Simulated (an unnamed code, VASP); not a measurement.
# B26P27 (V_B) in two plane-wave programs

One calculation is typed for both programs; each brings its own data sets. How far apart do they land? The cell is taken from a series of runs on this material, whose earlier steps may have relaxed, scaled, displaced or heated it; both programs get it as it stands.

Calculated with the unnamed code; plane waves, with VASP 6.6.1 beside it; r2SCAN.

## 1. Set-up

The cell holds 53 atoms: 26 B and 27 P. Cell: a = 9.479 Å, b = 9.479 Å, c = 9.479 Å, α = 60.0°, β = 60.0°, γ = 60.0°. It derives from BP (BP (F-43m)). Nearest the centre at fractional (0.667, 0.333, 0.667): P46 at 1.96 Å, P40 at 1.96 Å, P38 at 1.96 Å, P37 at 2.01 Å, B6 at 3.14 Å, B5 at 3.14 Å, B3 at 3.14 Å, B26 at 3.14 Å.

Structure file:

```xyz
53
Lattice="0.0000 6.7025 6.7025 6.7025 0.0000 6.7025 6.7025 6.7025 0.0000" Properties=species:S:1:pos:R:3 pbc="T T T"
B    13.4043   13.4012   13.4018
B     8.9352    8.9335   13.4018
B     4.4795   11.1558    6.6853
B     8.9363   13.4015    8.9337
B     4.4795    8.9198    8.9215
B     6.7159   11.1576    8.9229
B    11.1694   13.4011   11.1669
B     6.7017    8.9337   11.1669
B     8.9363   11.1683   11.1672
B     6.7019    2.2312    8.9326
B     8.9341    4.4634    8.9315
B    11.1724    6.7017    8.9315
B     8.9240    8.9198    4.4768
B     4.4699    4.4637    4.4673
B     6.7151    6.7061    4.4714
B    11.1696    8.9337    6.6991
B     6.7017    4.4646    6.6992
B     8.9239    6.7115    6.6851
B     6.6879   11.1559    4.4768
B     8.9341    6.7019   11.1699
B    11.1762    8.9469   11.1736
B     8.9255   11.1577    6.7133
B     4.4740    6.7062    6.7125
B    11.1697   11.1684    8.9338
B     6.6876    6.7115    8.9214
B     8.9255    8.9480    8.9231
P     3.3509    3.3601    3.3482
P     5.5753    5.5799    3.3452
P     7.8174    7.8174    3.3423
P     5.5875    3.3457    5.5849
P     7.8171    5.5769    5.5828
P    10.0584    7.8176    5.5828
P     7.8172    3.3465    7.8145
P    10.0531    5.5829    7.8280
P    12.2902    7.8194    7.8134
P     3.3479    5.5800    5.5726
P     5.5440    7.7763    5.5415
P     7.8382   10.0701    5.5682
P     5.5853    5.5770    7.8146
P     7.8373    7.8038    7.8350
P    10.0586   10.0506    7.8157
P     7.8306    5.5830   10.0505
P    10.0502    7.8072   10.0476
P    12.2881   10.0493   10.0448
P     3.3449    7.8174    7.8149
P     5.5713   10.0695    7.8352
P     7.8184   12.2904    7.8159
P     5.5853    7.8175   10.0560
P     7.8183   10.0507   10.0561
P    10.0533   12.2855   10.0508
P     7.8160    7.8195   12.2876
P    10.0474   10.0493   12.2855
P    12.2882   12.2902   12.2856
```

## 2. The unnamed code: single point, r2SCAN

The unnamed code runs on its PAW soft_1 files.

With cell and atoms fixed, the geometry can't cause a difference; cores, projectors, grids and the points listed under the comparison can.

input.yaml reads:

```yaml
crystal:
  checkpoint: "../qp1.relax.run"
  host: checkpoint
basis:
  ecutwfc: 500
  xc_grid: 2
hamiltonian:
  xc: r2scan
  pseudopotentials: { kind: paw, paw: { folder: soft_1 } }
kpoints:
  mp_grid: { grid: [2, 2, 2], shift: [0.5, 0.5, 0.5] }
scf:
  occupations: { method: fixed }
  max_iter: 80
output:
  forces: true
  eigenvalues: true
  charged_corrections: { defect_position: [0.666667, 0.333333, 0.666667] }
checkpoint:
  read: "../qp1.relax.run"
  write: "../qp1.point_neutral.run"
  compress: false
  write_wavefunctions: false
  write_every: 100000
magnetization:
  spin_polarized: true
  initial_magnetization: 1
  spin_locking: { lock_magnetization: hard }
```

Launch:

```sh
$ dft run input.yaml --threads 4 --pin off --max-ram 7536MiB --backend cpu --events-out ev --progress --plain --runs-dir out
```

Numbers of over 12 decimals in the logs are rounded to 6 here.

What it wrote:

```text
Warning: This run holds its total moment fixed (magnetization.spin_locking.lock_magnetization: hard) and mixes its density by anderson or broyden (scf.mixing.algorithm, typed or taken by auto). Slabs with a fixed moment have converged under broyden above another state at the same moment, at the default mixing steps and at smaller ones, and under scf.lower_state_search: standard, light or off a state that such a mixer [...]
checkpoint.read: neither the saved density nor the saved orbitals are used: the state is of another total charge, and does not settle where this run's electrons and spins go. The run starts from its atoms. Which states do: the manual's quickstart, A charge series.
crystal.checkpoint: the structure is that of <dir>, a `relax` run, at its step 6: its result, under r2scan at a charge of 1 e; 53 atoms read, 0 with a starting moment; this deck's charge is 0 e; no density is read with it (checkpoint.read); crystal.structure_sha256 for this input is
Engine: dft, aarch64-unknown-linux-gnu
Pseudopotentials: kind: paw
Pseudopotential: B, paw, valence charge 3, recommended cutoff 500 eV (meta_gga), soft_1/B.paw
Pseudopotential: P, paw, valence charge 5, recommended cutoff 500 eV (meta_gga), soft_1/P.paw
Functional definition: r2SCAN
  parameter k0 = 0.174
  parameter k1 = 0.065
  parameter a1 = 4.9479
  exchange = r2scan_x(k0 = k0, k1 = k1, a1 = a1)
  correlation = r2scan_c
Crystal: 53 atoms, lattice volume = 602.196 Å³
Basis set: ecut = 500 eV, 15353 PW (Γ), exchange–correlation on 144×144×144 points (8 copies of the dense FFT grid, shifted against one another)
Bands: 160, of which v1, the nominal top of the filled ones, is band 107 counted from 1 (106 counted from 0)
Symmetry: 1 space group operations
Space group: P1 (ITA 1), of the structure as read, at distance tolerance 8.4e-5 Å
Magnetic group: BNS 1.1 (UNI 1), of the structure as read, at distance tolerance 8.4e-5 Å
k-points: 4 of 8 (time reversal used)
Non-local potential: B, projectors of the file, l = 0: 2, l = 1: 2, l = 2: 1
Non-local potential: P, projectors of the file, l = 0: 2, l = 1: 2, l = 2: 1
PAW form: soft (Blöchl's): semilocal exchange-correlation on the pseudo side does not see the compensation charge
PAW frozen core: B, regenerated for the run's functional (the file was generated under x = pbe(κ = 0.804, μ = 0.219515), c = pbe(β = 0.066725))
PAW frozen core: P, regenerated for the run's functional (the file was generated under x = pbe(κ = 0.804, μ = 0.219515), c = pbe(β = 0.066725))
PAW one-centre angular grid: B, 302 points (default); XC on 223 of its mesh's 2233 points in the sphere
PAW one-centre angular grid: P, 302 points (default); XC on 160 Gauss nodes
Initial density: superposition of atomic densities (chi_scale 0.1, normalization cell)
Starting moments: Σ|m| = 1 μB on 53 of 53 sites
Initial wavefunctions: pseudopotential atomic-orbital guess
Functional: x = r2scan, c = r2scan; τ floored in thin density (d = 2e-4 eV/Å³)
SCF iter   1: F=—  HF=-24600.305508 eV  |F-HF|=—  |Δ(HF+E_count)|=         —  Δρ=4.53e-2 (↑4.49e-2 ↓4.53e-2)  dr2=5.32e1  dr2_τ=1.57e0  dr2_m=3.67e-2  M=1.000 μB ∫|m|=1.001 μB  β_m=1.20  ethr=3.10e-3  ⟨swp⟩=5.0  Hψ=4866  notcnv=0  defer=399
preconditioner: auto → Resta (q_TF=auto, 2.294 Å⁻¹)  ε∞=4.5  [insulator: Δε(μ)=0.000 eV  Ē_g=11.864 eV  n_scr=112 (ndim 8)  ℏωp=22.1 eV  f_vac=0.000  ε∞_Penn≈4.5]
spin=Collinear: Resta preconditioning applied to the charge; magnetization (m = ρ↑ − ρ↓) channel mixes plain (no charge-response kernel on spin).
SCF iter   2: F=—  HF=-24593.107757 eV  |F-HF|=—  |Δ(HF+E_count)|=    7.20e0  Δρ=3.10e-2 (↑3.10e-2 ↓3.10e-2)  dr2=2.38e1  dr2_τ=5.19e-2  dr2_m=1.61e-3  M=1.000 μB ∫|m|=1.055 μB  β_m=1.20  ethr=3.10e-3  ⟨swp⟩=2.1  Hψ=2134  notcnv=0  defer=407  κ⁻¹=1.0e0(r=1)
SCF iter   3: F=—  HF=-24589.251954 eV  |F-HF|=—  |Δ(HF+E_count)|=    3.86e0  Δρ=1.06e-2 (↑1.06e-2 ↓1.06e-2)  dr2=2.51e0  dr2_τ=1.05e-2  dr2_m=9.14e-4  M=1.000 μB ∫|m|=1.135 μB  β_m=1.20  ethr=3.10e-3  ⟨swp⟩=2.9  Hψ=1795  notcnv=0  defer=407  κ⁻¹=6.3e-2(r=2)
SCF iter   4: F=—  HF=-24589.170877 eV  |F-HF|=—  |Δ(HF+E_count)|=   8.11e-2  Δρ=5.42e-3 (↑5.41e-3 ↓5.42e-3)  dr2=7.37e-1  dr2_τ=2.43e-3  dr2_m=1.55e-4  M=1.000 μB ∫|m|=1.122 μB  β_m=1.20  ethr=1.18e-3  ⟨swp⟩=2.0  Hψ=1490  notcnv=0  defer=410  κ⁻¹=6.1e-3(r=3)
[...]
atom   3  B     -0.01829388     0.01034520     0.00611580
  atom   4  P      0.51763051     0.04343951     0.07839993
  atom   5  B     -0.11183947     0.08109460     0.10613342
  atom   6  P      0.01910557    -0.05055253     0.16818013
  atom   7  B     -0.02901739     0.05504876    -0.02778658
  atom   8  P     -0.04259233     0.03701865    -0.04160058
  atom   9  B     -0.13888207     0.23094601     0.08996644
  atom  10  P      0.01410847     0.14812170    -0.04956711
  atom  11  B     -0.36642598     0.10761998     0.09098038
  atom  12  P     -0.09522190    -0.04607247    -0.03389284
  atom  13  B      0.03675938     0.04750942     0.03728237
  atom  14  P      0.01725877     0.01811063     0.01884121
  atom  15  B      0.00542797     0.00541053     0.02741538
  atom  16  P      0.06699354    -0.01016184    -0.16030888
  atom  17  B     -0.02644358    -0.03383639     0.05051972
  atom  18  P     -0.04540920    -0.03822440     0.03162562
  atom  19  B      0.00532744     0.00894233    -0.01876966
  atom  20  P      0.07669887     0.04227215     0.51937605
  atom  21  B     -0.01153363     0.01540736    -0.01285871
  atom  22  P      0.37405619     0.39002777     0.37148131
  atom  23  B     -0.05934939    -0.03344643    -0.00881284
  atom  24  P     -0.11688906    -0.25970480     0.32714031
  atom  25  B      0.09195652     0.23221635    -0.13988364
  atom  26  P     -0.04972144     0.14689134     0.01444957
[...]
atom  46  P      0.03365544     0.03237054    -0.10421639
  atom  47  P     -0.01183176    -0.01115018    -0.01105215
  atom  48  B      0.05107010    -0.03528168    -0.02677693
  atom  49  P      0.03176002    -0.03884506    -0.04511217
  atom  50  B      0.10150594    -0.02203785     0.00248695
  atom  51  P      0.16514652     0.01484259    -0.04679263
  atom  52  B      0.06346589    -0.33921043     0.06265319
  atom  53  P     -0.03169715    -0.11814719    -0.03115536
  max |Σ_I F_I| component: 1.27e-3 eV/Å
--- Band table (eV; the first three rows and the last of 8) ---
  k-point 0 ↑: bands = [... 103 lower, 9.0106, 9.0247, 9.7290, 10.3922, 10.4688, 11.5469, 11.5494, 11.5543, ... 49 higher]
  k-point 1 ↑: bands = [... 103 lower, 8.4039, 8.7949, 9.1311, 9.9945, 10.2377, 11.4222, 12.2963, 12.4129, ... 49 higher]
  k-point 2 ↑: bands = [... 103 lower, 8.4053, 8.7843, 9.1863, 10.0030, 10.1762, 11.4248, 12.2962, 12.4129, ... 49 higher]
  k-point 3 ↓: bands = [... 103 lower, 8.5219, 8.8168, 9.3703, 10.3609, 10.5538, 11.4505, 12.3130, 12.4233, ... 49 higher]
```

The job ended after 2.1 min (4 threads of Arm Neoverse V1, shared host; peak memory 3 GiB).

## 3. VASP: single point, r2SCAN

The same cell, functional and mesh now go to VASP, with its own data sets.

Lines of VASP's logs that name or quote its potential files are left out.

INCAR reads:

```
SYSTEM = B26P27
PREC = Accurate
ENCUT = 460
EDIFF = 1E-06
NELM = 200
ISMEAR = 0
SIGMA = 0.01
LREAL = Auto
ALGO = Normal
METAGGA = R2SCAN
LASPH = .TRUE.
NBANDS = 144
ISPIN = 2
MAGMOM = -0 -0 -0 -0 0.01 0.01 0 0 0 -0 0 -0 0.01 -0 0.01 0 -0 0 -0 -0 0 0.01 0.01 0 0 0.01 0.01 0.02 0 0 0 0 0 0.01 0 0.02 0.13 0.06 0 -0 -0 0.01 0.01 0 0 0.06 0 0 -0 0 0 0 0
LORBIT = 11
LWAVE = .FALSE.
LCHARG = .FALSE.
ISIF = 2
ISYM = 0
NUPDOWN = 1
GGA_COMPAT = .FALSE.
LMIXTAU = .TRUE.
KPAR = 4
```

POSCAR reads:

```
B26P27
1.0
    0.0000000000      6.7024878823      6.7024878823
    6.7024878823      0.0000000000      6.7024878823
    6.7024878823      6.7024878823      0.0000000000
B P
26 27
Direct
    0.9995263719      0.9999946540      0.9999100807
    0.9996397055      0.9998840343      0.3332310007
    0.9967682261      0.0006739998      0.6676612812
    0.9995484228      0.3333419794      0.9999355270
    0.9967784493      0.3342927169      0.3340345292
    0.9969901210      0.3342958366      0.6677008050
    0.9995274779      0.6665619018      0.9998998955
    0.9995515569      0.6665342513      0.3333423651
    0.9995724005      0.6665617977      0.6667259556
    0.3328494095      0.9998766725      0.0000352405
    0.3327774745      0.9997927359      0.3331584278
    0.3327758920      0.9997923141      0.6671126150
    0.3336442230      0.3342813770      0.9971691341
    0.3327958832      0.3337200675      0.3331874010
    0.3328925800      0.3342332429      0.6676459005
    0.3329584362      0.6665406340      0.9999389279
    0.3328651631      0.6666449475      0.3332412829
    0.3336594148      0.6637531343      0.6676808604
    0.6672758970      0.0006544607      0.9971695163
    0.6667428977      0.9997851116      0.3331620243
    0.6672436968      0.9998434660      0.6676239309
    0.6673267705      0.3342912074      0.9973807058
    0.6672690604      0.3342294263      0.3332815935
    0.6663544986      0.6665499918      0.9999517685
    0.6673074266      0.6637510730      0.3340344602
    0.6673275174      0.6639818738      0.6676951894
    0.2504517784      0.2490882263      0.2508674218
    0.2498917272      0.2492099851      0.5826155365
    0.2493261483      0.2493328677      0.9170144439
    0.2493890855      0.5838619115      0.2497780117
    0.2493551596      0.5835902248      0.5827123340
    0.2493083995      0.5836408777      0.9170614683
    0.2494461372      0.9164660185      0.2498428352
    0.2504822037      0.9174354310      0.5824747881
    0.2493572758      0.9163945776      0.9172853335
    0.5822249591      0.2492025333      0.2503021354
    0.5799184887      0.2468668500      0.5802921093
    0.5818821511      0.2488820860      0.9205604968
    0.5823365321      0.5835839887      0.2497377426
    0.5819920297      0.5869819475      0.5823293165
    0.5824536732      0.5836429495      0.9170818695
    0.5820927058      0.9174262902      0.2508797773
    0.5822151056      0.9168773333      0.5826000236
    0.5823195245      0.9163472007      0.9170122852
    0.9166312949      0.2493446544      0.2497066207
    0.9200605696      0.2489454372      0.5822865958
    0.9166634484      0.2494569086      0.9170376163
    0.9166843438      0.5836507608      0.2496727647
    0.9167095906      0.5836495490      0.5828338325
    0.9162952057      0.5832623521      0.9166738760
    0.9169083667      0.9163883101      0.2497406706
    0.9166319759      0.9163509533      0.5827039947
    0.9166470984      0.9163459472      0.9170329396
```

KPOINTS reads:

```
Points of the shifted mesh
8
Reciprocal
 0.2500000000  0.2500000000  0.2500000000 1
 0.2500000000  0.2500000000  0.7500000000 1
 0.2500000000  0.7500000000  0.2500000000 1
 0.2500000000  0.7500000000  0.7500000000 1
 0.7500000000  0.2500000000  0.2500000000 1
 0.7500000000  0.2500000000  0.7500000000 1
 0.7500000000  0.7500000000  0.2500000000 1
 0.7500000000  0.7500000000  0.7500000000 1
```

The projector-augmented-wave data sets are B and P (PBE family, release 64).

Launch:

```sh
$ mpirun -np 8 vasp_std
```

What it wrote:

```text
[banner, memory and clock lines left out]
running    8 mpi-ranks, on    1 nodes
[...]
|                                                                             |
|           W    W    AA    RRRRR   N    N  II  N    N   GGGG   !!!           |
|           W    W   A  A   R    R  NN   N  II  NN   N  G    G  !!!           |
|           W    W  A    A  R    R  N N  N  II  N N  N  G       !!!           |
|           W WW W  AAAAAA  RRRRR   N  N N  II  N  N N  G  GGG   !            |
|           WW  WW  A    A  R   R   N   NN  II  N   NN  G    G                |
|           W    W  A    A  R    R  N    N  II  N    N   GGGG   !!!           |
|                                                                             |
|     For optimal performance we recommend to set                             |
|       NCORE = 2 up to number-of-cores-per-socket                            |
|     NCORE specifies how many cores store one orbital (NPAR=cpu/NCORE).      |
|     This setting can greatly improve the performance of VASP for DFT.       |
[...]
|                                                                             |
|     You enforced a specific xc type in the INCAR file but a different       |
|     [... a line on the potential file left out ...]
|     I HOPE YOU KNOW WHAT YOU ARE DOING!                                     |
|                                                                             |

 LDA part: xc-table for (None), standard interpolation
 POSCAR, INCAR and KPOINTS ok, starting setup
[...]
entering main loop
       N       E                     dE             d eps       ncg     rms          rms(c)
DAV:   1     0.533349123818E+03    0.53335E+03   -0.90834E+04  4608   0.124E+03
DAV:   2    -0.442109797571E+03   -0.97546E+03   -0.92229E+03  5568   0.225E+02
DAV:   3    -0.505384287665E+03   -0.63274E+02   -0.62251E+02  5712   0.539E+01
DAV:   4    -0.506756643007E+03   -0.13724E+01   -0.13612E+01  5744   0.847E+00
[...]
DAV:  20    -0.455271165414E+03   -0.25563E-04   -0.20817E-05  5520   0.117E-02    0.271E-02
DAV:  21    -0.455271174300E+03   -0.88851E-05   -0.76533E-06  5424   0.694E-03    0.241E-02
DAV:  22    -0.455271174211E+03    0.88101E-07   -0.11074E-06  2864   0.300E-03
   1 F= -.45527117E+03 E0= -.45527117E+03  d E =-.103789E-04  mag=     1.0000
```

Parts of OUTCAR (step 3):

```text
  FREE ENERGIE OF THE ION-ELECTRON SYSTEM (eV)
  ---------------------------------------------------
  free  energy   TOTEN  =      -455.2711742114 eV

  energy  without entropy=     -455.2711638325  energy(sigma->0) =     -455.27116902

 magnetization (x)
# of ion       s       p       d       tot
------------------------------------------
    1       -0.000  -0.000   0.000  -0.000
    2       -0.000  -0.001   0.000  -0.001
    3       -0.001  -0.003   0.000  -0.004
    4       -0.000  -0.001   0.000  -0.001
    5        0.001   0.009   0.000   0.009
    6        0.002   0.014   0.000   0.016
    7        0.000   0.001   0.000   0.001
    8        0.000  -0.000   0.000   0.000
    9        0.000   0.000   0.000   0.000
   10       -0.000  -0.001   0.000  -0.001
   11       -0.000  -0.001   0.000  -0.001
   12       -0.000  -0.001   0.000  -0.001
   13        0.001   0.009   0.000   0.009
[...]
--------------------------------------------------
tot          0.068   0.511   0.000   0.579

[... 1 further part left out ...]
```

The run ends at a pressure of 7.52 GPa, with forces up to 0.60 eV/Å.

## 4. Comparison

Known differences besides the potentials themselves: VASP starts from the moments at which the unnamed code ended; VASP keeps PBE cores, the unnamed code makes them for the functional; fixed occupations in the unnamed code, narrow Gaussian smearing in VASP; the cutoff is 500 eV in the unnamed code and 460 eV in VASP (PREC = Accurate, projectors in real space); site moments are counted in spheres of each program's own size. Total energies have different zeros and are not compared.

The two programs side by side:

```
                             quantity  unnamed  VASP  difference
total moment, fixed by the input (μB)    1.00  1.00        0.00
                   moment on P37 (μB)    0.13  0.20       -0.08
                   moment on P38 (μB)    0.06  0.10       -0.04
                   moment on P46 (μB)    0.06  0.10       -0.04
```

Forces on 10 of the 53 atoms, those with the largest forces and the largest differences (eV/Å; atoms numbered as in POSCAR):

```
atom         unnamed x, y, z            VASP x, y, z
 B15  -0.376, -0.234, -0.245  -0.374, -0.222, -0.240
 B18    0.001, -0.021, 0.102    0.027, -0.072, 0.112
 B21  -0.250, -0.357, -0.251  -0.245, -0.351, -0.245
 B23  -0.245, -0.235, -0.376  -0.240, -0.223, -0.374
 B25    0.102, -0.022, 0.002    0.110, -0.073, 0.029
 P28     0.518, 0.043, 0.078     0.509, 0.043, 0.074
 P36     0.077, 0.042, 0.519     0.070, 0.041, 0.512
 P37     0.374, 0.390, 0.371     0.344, 0.356, 0.342
 P42   -0.161, -0.011, 0.067    -0.154, 0.035, 0.032
 P43     0.083, 0.463, 0.083     0.073, 0.474, 0.074
```

The forces differ by 15 meV/Å r.m.s., which is 9.9 % of the r.m.s. force of 0.150 eV/Å (both taken over all components). VASP's last cycles still show a density residual of 2e-03, so its state may not be settled.

## 5. Summary of results

```yaml
r_m_s_force_difference_single_point_r2scan: 15 meV/Å
```

**Reading.** The r.m.s. force difference is 15 meV/Å (single point, r2SCAN), beyond the 12 meV/Å picked in this series as the mark of a large difference. What causes the difference of the single point, r2SCAN pair stays open here. Such differences can come from data sets, numerical settings and the points named under the comparisons, not from the functional's error against experiment.

[Lines on the potential files, build, host, timing and source positions are cut from VASP's logs without a mark.]

[Logs are printed without paths, hosts, clocks, repeated set-up lines and the standing remarks that a program may print on its own settings, such as how far it seeks lower states.]

[Hosts, paths, dates, database ids (printed as entryN), source tags and the programs' standing remarks are cut or masked in the printed files.]

[VASP runs that did not converge can be left out without a line of their own.]
